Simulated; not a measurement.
Here is an unrelaxed guess for Mg2ZnO3.

```xyz
6
Lattice="3.9474 0.0000 0.0000 -1.9737 3.4185 0.0000 0.0000 0.0000 6.8335" Properties=species:S:1:pos:R:3 pbc="T T T"
Mg    0.0000    2.2790    3.4167
Mg    1.9737    1.1395    3.4167
Zn    0.0000    0.0000    0.0000
O     0.0000    0.0000    3.4167
O     0.0000    2.2790    0.0000
O     1.9737    1.1395    0.0000
```

All numbers below come from DFT PBE, scalar-relativistic, plane waves, PAW. Plane waves to 420 eV, a k mesh through Γ of 6×6×4 on the computed 6-atom cell and Gaussian smearing (0.10 eV); no spin polarisation.

The zero of energy is the elements' standard structures at the same level (O₂ as a molecule); no fitted shifts are applied.

Task: Estimate its pressure, forces and energy as it stands.

Result: The pressure is 1.0 GPa (the mean over three directions, positive in compression), the largest force is 0.00 eV/Å (symmetry fixes the atoms), and the energy is +0.10 eV/atom against the elements. The shortest distance is 2.28 Å.

Task: Is it a good guess?

Result: A poor one: relaxing gains about 1.4 eV/atom (the start's value is from the coarse mesh, so the gain is rough) in 31 ionic steps and ends at −1.30 eV/atom on the finer mesh. The symmetry stays P6/mmm (No. 191). The volume per atom shrinks by 8.9 %, from 15.4 to 14.0 Å³. The shortest distance goes from 2.28 Å (Mg–O, Zn–O and Mg–Mg) to 1.83 Å (Mg–O and Zn–O). The ratio c/a of the conventional cell changes by a factor of 0.41. Conventional cell: a = 5.145 Å, c = 3.662 Å. Mg is surrounded by 2 O at 1.83 Å; Zn is surrounded by 2 O at 1.83 Å; around O on a site of symmetry 6/mmm lie 2 Zn at 1.83 Å; 1 more site not described.

The last run used a 12×12×10 mesh (in the run's order of axes) for its 6-atom cell and Gaussian smearing of 0.10 eV. The relaxation can't lower the symmetry of the start, and the grade says only how near the guess is to its own end. A structure relaxed within its symmetry needn't be a true minimum. Another cell of Mg2ZnO3 relaxed alike, in P-3m1 (a Materials Project cell), lies 0.91 eV/atom lower, so this cell isn't the stable form at this level.

Wall-clock times with 6 atoms in the input, where recorded: PBE single point (3 runs), 4.8 to 25 s each; PBE cell relaxation (4 runs), 16 s to 2.4 min each. They ran on one thread of Intel Xeon at 2.7 GHz. Launch command: `dft run input.yaml --threads 1 --pin off --max-ram 2560MiB --backend cpu --events-out ev --progress --plain --runs-dir out`. This isn't a like-for-like benchmark. The hosts were shared with other jobs. The program was a development build.
